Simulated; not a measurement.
Structure from Materials Project entry mp-1132 (possibly hypothetical), not relaxed further.

A run on CdO: DFT, PBE, all-electron LAPW, scalar-relativistic. The input:

```yaml
crystal:
  lattice:
    - [0.0, 2.3609927699, 2.3609927699]
    - [2.3609927699, 0.0, 2.3609927699]
    - [2.3609927699, 2.3609927699, 0.0]
  atoms:
    - { symbol: Cd, position: [0.0, 0.0, 0.0] }
    - { symbol: O, position: [0.5, 0.5, 0.5] }
kpoints:
  mp_grid: { grid: [13, 13, 13] }
scf:
  occupations: { method: fermi_dirac, width: 0.05 }
hamiltonian:
  xc: pbe
  pseudopotentials:
    kind: all_electron
    lapw: { basis_error: 0.00025, muffin_tin_radii: { Cd: 1.322, O: 1.322 } }
output:
  forces: true
  stress: true
  eigenvalues: true
```

Problem. Is the run sound, and if not, why?

Solution. No. The program refused the input. The typed spheres overlap: twice 1.322 Å exceeds the shortest distance, 2.361 Å; smaller radii, or none typed, cure it. It says:
```
Error: `kind: all_electron` solves this crystal on LAPW (the input types lapw, or this build lists no dataset of some species for it), and no LAPW basis is found for it: the given muffin-tin radii of O and Cd, or the smallest supported ones, add up to 2.644 Å, and 2.361 Å are free between these atoms; give smaller radii, or leave one out; where each species has a listed dataset, leave lapw and dirac_shells out and run without spin–orbit coupling, or set another kind (and leave the keys of all_electron out)
```
 The same cell converged in the base run, which differs by not having this change: all sphere radii typed as 1.322 A.
